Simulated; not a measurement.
**SnS2: stiffness from a series of strains**

```xyz
3
Lattice="3.5983 0.0000 0.0000 -1.7992 3.1162 0.0000 0.0000 0.0000 5.4940" Properties=species:S:1:pos:R:3 pbc="T T T"
Sn    0.0000    0.0000    0.0000
S     1.7992    1.0387    1.4499
S     0.0000    2.0775    4.0441
```

Atom numbers follow the list: Sn1, S2, S3.

The structure is an experimental refinement, used without relaxation.

No spin–orbit coupling, which matters for the heavy atoms here.

Computed with DFT, LDA, all-electron LAPW, scalar-relativistic.

Numerical set-up: a Γ-centred 8×8×5 k mesh, Fermi–Dirac smearing of 0.01 eV, basis error target 1 meV/atom, no spin polarisation.

The strain is applied along the Cartesian axes of the cell as listed (the other components stay zero). Fractional coordinates are held (clamped ions).

σ is the change of stress from the unstrained cell, whose pressure is 3.49 GPa (positive in compression); in σ tension is positive, so slopes are stress–strain coefficients at that pressure.

Only quantities that a quadratic follows smoothly over the whole series are listed; rougher ones are left out.

| εxx = εyy | σzz (GPa) | σxx (GPa) |
| --- | --- | --- |
| -0.0200 | -3.50 | -5.37 |
| 0.0000 | 0.00 | 0.00 |
| 0.0100 | 1.49 | 2.31 |
| 0.0200 | 2.83 | 4.41 |

Q: Fit the series and read off the stiffness at zero strain.

A: Least-squares fits y = p0 + p1 x + p2 x² to the rows give σzz (GPa): p1 = 158, p2 = -830; σxx (GPa): p1 = 244, p2 = -1200. So C13 + C23 = 158 GPa and C11 + C12 = 244 GPa, for these axes.

Q: One run, at εxx = εyy = -0.0100, is withheld. Predict its row.

A: The fits give -1.67, -2.57; the run gave -1.66, -2.55.

Time and hardware: 5 timed runs behind this (inputs of 3 atoms) needed 14 to 22 s of wall time each (median 22 s), on one thread of Arm Neoverse V1 or Intel Xeon 6975P-C (Granite Rapids). Launch command: `dft run input.yaml --threads 1 --pin off --max-ram 4096MiB --backend cpu --events-out ev --progress --plain --runs-dir out`. The hosts were shared with other jobs. The program was a development build.
